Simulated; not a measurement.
Zr3Al: what changed settings do

All trials start from this input:

```yaml
crystal:
  lattice:
    - [4.3917, 0.0, 0.0]
    - [0.0, 4.3917, 0.0]
    - [0.0, 0.0, 4.3917]
  atoms:
    - { symbol: Zr, position: [0.0, 0.5, 0.5] }
    - { symbol: Zr, position: [0.5, 0.0, 0.5] }
    - { symbol: Zr, position: [0.5, 0.5, 0.0] }
    - { symbol: Al, position: [0.0, 0.0, 0.0] }
basis:
  ecutwfc: 420
kpoints:
  mp_grid: { grid: [4, 4, 4] }
hamiltonian:
  xc: pbe
scf:
  occupations: { method: gaussian, width: 0.1 }
output:
  forces: true
  stress: true
  eigenvalues: true
```

Command:

```bash
dft run input.yaml --threads 1 --pin off --max-ram 1331MiB --backend cpu --events-out ev --progress --plain --runs-dir out
```

The run converges in 6 SCF iterations on 10 irreducible k-points: pressure -0.75 GPa, no gap.

Settings here are deliberately varied, not converged. Each trial's input is given as a difference from the reference's; energies are extrapolated to zero smearing where there is one, and pressure is positive in compression.

Question: Trial 1:

```diff
 scf:
-  occupations: { method: gaussian, width: 0.1 }
+  occupations: { method: tetrahedron }
+accuracy: medium
```

What happens?

Answer: The run converges in 5 SCF iterations on 10 irreducible k-points: energy 17.5 meV per atom below the reference, pressure -0.95 GPa, no gap. It warns that the printed bands weren't solved further after the SCF; that forces and stress under tetrahedra may miss the energy's slope.

Question: Trial 2:

```diff
 hamiltonian:
-  xc: pbe
+  xc: lda
+  dispersion: none
```

What does the program give?

Answer: The run converges in 6 SCF iterations on 10 irreducible k-points: pressure -6.92 GPa, no gap.

Question: Trial 3:

```diff
-basis:
-  ecutwfc: 420
+basis: {}
 hamiltonian:
+  hubbard: { sites: [{ species: Zr, l: d, u: 7.9, j: 0.33 }] }
 scf:
-  occupations: { method: gaussian, width: 0.1 }
+  occupations: { method: methfessel_paxton, width: "0.005 Ry" }
```

How does this run end?

Answer: The run converges in 9 SCF iterations on 10 irreducible k-points: pressure 12.76 GPa, no gap. It warns that the count of filled bands differs between k-points. Under a U the state reached may not be the lowest.

Question: Trial 4:

```diff
 basis:
-  ecutwfc: 420
+  ecutwfc: 350
 hamiltonian:
+  dispersion: none
 scf:
-  occupations: { method: gaussian, width: 0.1 }
+  occupations: { method: cold }
+  mixing: { algorithm: msr1, beta: 0.31 }
+  initial_density: { chi_scale: 0, normalization: atom }
+  max_iter: 100
```

How does this run end?

Answer: The run converges in 7 SCF iterations on 10 irreducible k-points: pressure -0.83 GPa, no gap. It warns that the cutoff lies under the recommended one, 420 eV for these potentials.

Question: Trial 5 (origin moved):

```diff
 crystal:
   atoms:
-    - { symbol: Zr, position: [0.0, 0.5, 0.5] }
-    - { symbol: Zr, position: [0.5, 0.0, 0.5] }
-    - { symbol: Zr, position: [0.5, 0.5, 0.0] }
-    - { symbol: Al, position: [0.0, 0.0, 0.0] }
+    - { symbol: Zr, position: [0.883, 0.773, 1.058] }
+    - { symbol: Zr, position: [1.383, 0.273, 1.058] }
+    - { symbol: Zr, position: [1.383, 0.773, 0.558] }
+    - { symbol: Al, position: [0.883, 0.273, 0.558] }
-basis:
-  ecutwfc: 420
+basis: {}
 hamiltonian:
-  xc: pbe
+  xc: blyp
 scf:
-  occupations: { method: gaussian, width: 0.1 }
+  occupations: { method: cold, width: "0.02 Ry" }
+  n_extra_bands: 12
 output:
-  stress: true
+  stress: false
```

What does the program give?

Answer: The run converges in 6 SCF iterations on 10 irreducible k-points: no gap.

Question: Trial 6:

```diff
 kpoints:
-  mp_grid: { grid: [4, 4, 4] }
+  mp_grid: { grid: [4, 1, 5] }
 hamiltonian:
-  xc: pbe
+  xc: pbesol
 scf:
-  occupations: { method: gaussian, width: 0.1 }
+  occupations: { method: fermi_dirac, width: "1000 K" }
```

How does this run end?

Answer: The run converges in 8 SCF iterations on 9 irreducible k-points: pressure -13.27 GPa, no gap. It warns that the mesh lowers the symmetry.

Wall times with 4 atoms in the input: LDA single point, 3.5 s; PBE single point (3 runs), 2 to 4.1 s each; BLYP single point, 4.5 s; PBEsol single point, 5 s; PBE+U single point, 6.9 s. They ran on one thread (processor not recorded). This isn't a like-for-like benchmark. The program was a development build.
